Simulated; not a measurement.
EuCd2Sb2

**What was measured.** “Magnetic exchange induced Weyl state in a semimetal EuCd2Sb2”, 2019, arxiv:1903.12532 reports, for a bulk crystal of EuCd2Sb2: lattice constant a 4.6926 ± 0.0006 Å; lattice constant c 7.7072 ± 0.0008 Å.

Level of theory: DFT, PBE+U (U_eff = 6 eV on Eu 4f), scalar-relativistic, collinear spin; plane waves to 420 eV with PAW datasets, 6×6×4 k-mesh, Gaussian smearing of 0.05 eV; PAW files: the program's generated set soft_2.

```cif
data_structure
_symmetry_space_group_name_H-M 'P-3m1'
_symmetry_Int_Tables_number 164
_cell_length_a 4.7860
_cell_length_b 4.7860
_cell_length_c 7.7513
_cell_angle_alpha 90.000
_cell_angle_beta 90.000
_cell_angle_gamma 120.000
_cell_volume 153.76
loop_
_atom_site_label
_atom_site_type_symbol
_atom_site_symmetry_multiplicity
_atom_site_Wyckoff_symbol
_atom_site_fract_x
_atom_site_fract_y
_atom_site_fract_z
_atom_site_occupancy
Cd1 Cd 2 d 0.66667 0.33333 0.36586 1
Eu1 Eu 1 a 0.00000 0.00000 0.00000 1
Sb1 Sb 2 d 0.66667 0.33333 0.75442 1
```

The chain of runs began from a structure of the Materials Project database, expanded in volume; all values here are this work's own. Such entries can be computed or ordered models and not known phases.

Magnetic state: ferromagnetic, site spin moments Eu 6.95 μB.

The cell above was scaled in volume, and shape and atoms were relaxed at each volume within its symmetry. Energies are counted from the cell above.

The cell is relaxed to zero pressure at this level.

```csv
V (Å³/atom),ΔE (meV/atom),P from the stress (GPa)
29.061,12.64,2.47
29.522,6.61,1.74
30.138,1.69,0.85
30.753,0.00,0.04
31.368,1.21,-0.67
31.983,5.04,-1.31
32.905,15.07,-2.15
33.828,29.52,-2.86
```

**Question.** Do the energies and the pressures agree? Compare −ΔE/ΔV between neighbouring points (1 meV/Å³ = 0.1602 GPa) with the mean of their pressures.

**Answer.** 
| interval (Å³/atom) | −ΔE/ΔV (GPa) | mean P (GPa) |
| --- | --- | --- |
| 29.06 to 29.52 | 2.1 | 2.1 |
| 29.52 to 30.14 | 1.3 | 1.3 |
| 30.14 to 30.75 | 0.4 | 0.4 |
| 30.75 to 31.37 | -0.3 | -0.3 |
| 31.37 to 31.98 | -1.0 | -1.0 |
| 31.98 to 32.91 | -1.7 | -1.7 |
| 32.91 to 33.83 | -2.5 | -2.5 |
They differ by 0.01 GPa at most.

**Question.** What do the two routes give for V0, B0 and B0′?

**Answer.** A third-order Birch–Murnaghan fit of the energies: V0 = 30.79 Å³/atom, B0 = 38 GPa, B0′ = 4.5. A polynomial of P in ln V, with B = −dP/d ln V at P = 0: V0 = 30.79 Å³/atom, B0 = 38 GPa, B0′ = 4.6.

B0·V0 = 37.5 GPa × 30.79 Å³ = 7.21 eV/atom sets the scale: near the minimum ΔE ≈ ½ B0 V0 x², with x = V/V0 − 1, and a pressure of 0.4 GPa squeezes the volume by about 1 %. At the ends of the curve: x = −5.6 % predicts 11.4 meV/atom and the run gives 12.6; x = +9.9 % predicts 35.1 meV/atom and the run gives 29.5. The curve is steeper than the parabola on the compressed side and flatter on the expanded side: the bulk modulus rises with pressure.

**Against experiment.** Against the measured lattice constant a of EuCd2Sb2, 4.6926 Å (“Magnetic exchange induced Weyl state in a semimetal EuCd2Sb2”, 2019, arxiv:1903.12532), the calculated 4.786 Å is off by +2.0 %. 2 values of this kind are on record (4.6926 to 4.703 Å); this one was drawn at random, those with a stated uncertainty first. A measured lattice constant c of EuCd2Sb2 is 7.7072 Å (“Magnetic exchange induced Weyl state in a semimetal EuCd2Sb2”, 2019, arxiv:1903.12532); the calculated 7.751 Å misses it by +0.6 %. 2 values of this kind are on record (7.7072 to 7.7267 Å); this one was drawn at random, those with a stated uncertainty first. The calculation is for a static lattice, without zero-point motion or thermal expansion.

For elements this heavy, spin–orbit coupling would shift levels and gaps; it isn't included here. The run wasn't fully tested for a lower electronic state. Site moments are of spin, integrated over atomic spheres. No antiparallel order was tried.

Timing: 8 of the runs behind this (inputs of 5 atoms) took 41 to 62 s of wall time each (median 43 s), on 4 threads of Arm Neoverse V2. Launch command: `dft run input.yaml --threads 4 --pin off --max-ram 7168MiB --backend cpu --events-out ev --progress --plain --runs-dir out`. The hosts were shared, and the program was a development build.
